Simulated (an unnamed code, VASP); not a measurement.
# Two plane-wave programs on HBr

Contents of INCAR:

```
PREC = Accurate
ENCUT = 520
EDIFF = 1E-6
ISMEAR = 0
SIGMA = 0.05
LREAL = False
LASPH = True
NELM = 100
ALGO = Fast
ISIF = 2
LWAVE = False
LCHARG = False
GGA = PE
IVDW = 12
NBANDS = 16
```

The input KPOINTS:

```
Automatic mesh
0
Gamma
  6 6 4
```

File POSCAR:

```
HBr
1.0
    3.0600000000     -2.7200000000      0.0000000000
    3.0600000000      2.7200000000      0.0000000000
    0.0000000000      0.0000000000      5.6140000000
H Br
2 2
Direct
    0.9250000000      0.0750000000      0.8210000000
    0.0750000000      0.9250000000      0.3210000000
    0.7500000000      0.2500000000      0.0000000000
    0.2500000000      0.7500000000      0.5000000000
```

Input for the unnamed code:

```yaml
crystal:
  lattice:
    - [3.06, -2.72, 0.0]
    - [3.06, 2.72, 0.0]
    - [0.0, 0.0, 5.614]
  atoms:
    - { symbol: H, position: [0.925, 0.075, 0.821] }
    - { symbol: H, position: [0.075, 0.925, 0.321] }
    - { symbol: Br, position: [0.75, 0.25, 0.0] }
    - { symbol: Br, position: [0.25, 0.75, 0.5] }
basis:
  ecutwfc: 420
kpoints:
  mp_grid: { grid: [6, 6, 4] }
hamiltonian:
  xc: pbe
  dispersion: d3bj
scf:
  occupations: { method: gaussian, width: 0.05 }
output:
  forces: true
  stress: true
  eigenvalues: true
```

Alike in both runs: task single point; functional PBE; dispersion D3(BJ); k mesh 6 × 6 × 4; occupations gaussian, width 0.05 eV; no spin polarisation.

```csv
,VASP,unnamed code
version,VASP 6.6.1,unnamed code
potentials or method,"VASP PAW PBE potentials, release 64 (H, Br)","scalar-relativistic, plane waves, PAW"
plane-wave cutoff (eV),520,420
valence electrons in the cell,16,16
```

The unnamed code gave:

```
gap on the k mesh at the Fermi level (eV)       : 4.77
least direct gap on the mesh (eV)               : 4.77
pressure (GPa)                                  : 2.6
largest component of the traceless stress (GPa) : 2.49
rms of the force components (eV/Å)              : 0.978
```

Problem. Estimate VASP's values.

Solution. gap on the k mesh at the Fermi level (eV): 4.77; least direct gap on the mesh (eV): 4.77; pressure (GPa): 2.6; largest component of the traceless stress (GPa): 2.52; rms of the force components (eV/Å): 0.989.

Atom by atom the forces differ by 0.011 eV/Å (rms over components).

Caveats: forces of over 1 eV/Å show positions far from the minimum, so gaps and moduli don't describe the material at rest.
